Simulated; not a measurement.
# How much do the gradients of LiTaO₃ depend on the method?

Cell: a COD entry, ions relaxed with PBE at fixed cell.

```cif
data_LiTaO3
_symmetry_space_group_name_H-M 'R3c:H'
_symmetry_Int_Tables_number 161
_cell_length_a 5.1533
_cell_length_b 5.1533
_cell_length_c 13.7806
_cell_angle_alpha 90.000
_cell_angle_beta 90.000
_cell_angle_gamma 120.000
loop_
_atom_site_label
_atom_site_type_symbol
_atom_site_symmetry_multiplicity
_atom_site_Wyckoff_symbol
_atom_site_fract_x
_atom_site_fract_y
_atom_site_fract_z
Li Li 6 a 0.0000 0.0000 0.7129
Ta Ta 6 a 0.0000 0.0000 0.9949
O O 18 b 0.6770 0.7119 0.5922
```

One atom of each set is listed; the run and its k-mesh use a cell of 10 atoms with edges of 5.47, 5.47, 5.47 Å.

First run. Computed with an electronic-structure code: DFT, PBE, plane waves and PAW, scalar-relativistic, 420 eV cutoff, Γ-centred 7×7×7 k-points, Fermi–Dirac smearing 0.02 eV.

```tsv
site	V_zz (10²¹ V/m²)	η
Li	0.095	0.00
Ta	4.49	0.00
O	2.03	0.74
```

Second run. The same atoms and settings, except that the functional is r2SCAN and the cutoff is 500 eV.

**Question.** What does the second run give?

**Answer.** 

| site | V_zz | η | change of V_zz |
| --- | --- | --- | --- |
| Li | 0.093 | 0.00 | 0.00 |
| Ta | 4.59 | 0.00 | +0.10 |
| O | 2.19 | 0.64 | +0.16 |

The largest change of V_zz is on O, from 2.03 to 2.19. In per cent, |V_zz| changes by +2 on Ta, +8 on O (all sites that start above 0.5).

Without spin–orbit coupling the gradients at and beside Ta can be off by some per cent, at some sites by more. With these PAW files V_zz is typically within 2 to 3 % of all-electron values, but misses above 10 % occur on Li, Ta.

Run times: of two timed runs behind this (inputs of 10 atoms), the shorter took 9.1 s of wall time and the longer 16 s, on 4 threads of Intel Xeon 6975P-C (Granite Rapids). Launch command: `dft run input.yaml --threads 4 --pin off --max-ram 8192MiB --backend cpu --events-out ev --progress --plain --runs-dir out`. The hosts were shared, so the times are rough. The program was a development build.
